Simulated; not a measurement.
Trial inputs on AgF

The reference input for the program (plane-wave DFT with PAW):

```yaml
crystal:
  lattice:
    - [0.0, 2.46, 2.46]
    - [2.46, 0.0, 2.46]
    - [2.46, 2.46, 0.0]
  atoms:
    - { symbol: Ag, position: [0.0, 0.0, 0.0] }
    - { symbol: F, position: [0.5, 0.5, 0.5] }
basis:
  ecutwfc: 420
kpoints:
  mp_grid: { grid: [8, 8, 8] }
hamiltonian:
  xc: pbe
scf:
  occupations: { method: gaussian, width: 0.1 }
output:
  forces: true
  stress: true
  eigenvalues: true
```

Command:

```bash
dft run input.yaml --threads 1 --pin off --max-ram 1331MiB --backend cpu --events-out ev --progress --plain --runs-dir out
```

The run converges in 6 SCF iterations on 29 irreducible k-points: pressure 4.31 GPa, no gap.

These settings were drawn at random to show what each does; none of the numbers is a converged property of the crystal. Each trial's input is given as a difference from the reference's; energies are extrapolated to zero smearing where there is one, and pressure is positive in compression. Charged cells sit in a uniform background, and their pressures hang on that convention.

Trial 1:

```diff
 basis:
-  ecutwfc: 420
+  ecutwfc: "45 Ry"
 kpoints:
-  mp_grid: { grid: [8, 8, 8] }
+  mp_grid: { kspacing: 1.1 }
+relax:
+  adjacent_minimum: "off"
+  f_tol: 0.03
+  max_steps: 10
+  cell: { p_target: 20 }
```

The relaxation ends after 5 steps and 31 SCF iterations, 133 meV per atom in free energy above its start (under a target pressure the enthalpy is what falls), at 12.94 Å³/atom: energy 138 meV per atom above the reference, pressure 19.99 GPa, no gap.

Trial 2 (volume scaled):

```diff
 crystal:
   lattice:
-    - [0.0, 2.46, 2.46]
-    - [2.46, 0.0, 2.46]
-    - [2.46, 2.46, 0.0]
+    - [0.0, 2.4681728175, 2.4681728175]
+    - [2.4681728175, 0.0, 2.4681728175]
+    - [2.4681728175, 2.4681728175, 0.0]
+total_charge: 0.25
 kpoints:
-  mp_grid: { grid: [8, 8, 8] }
+  mp_grid: { grid: [4, 4, 4] }
 scf:
-  occupations: { method: gaussian, width: 0.1 }
+  occupations: { method: methfessel_paxton, width: "0.01 Ry" }
```

The run converges in 9 SCF iterations on 8 irreducible k-points: pressure 0.46 GPa (with the neutralising background of the charged cell), no gap.

Trial 3:

```diff
+total_charge: 0.25
```

The run converges in 8 SCF iterations on 29 irreducible k-points: pressure 1.51 GPa (with the neutralising background of the charged cell), no gap.

Wall times with 2 atoms in the input: PBE single point (3 runs), 1.6 to 2.8 s each; PBE cell relaxation, 5.8 s. They ran on one thread (processor not recorded). This isn't a like-for-like benchmark. The program was a development build.
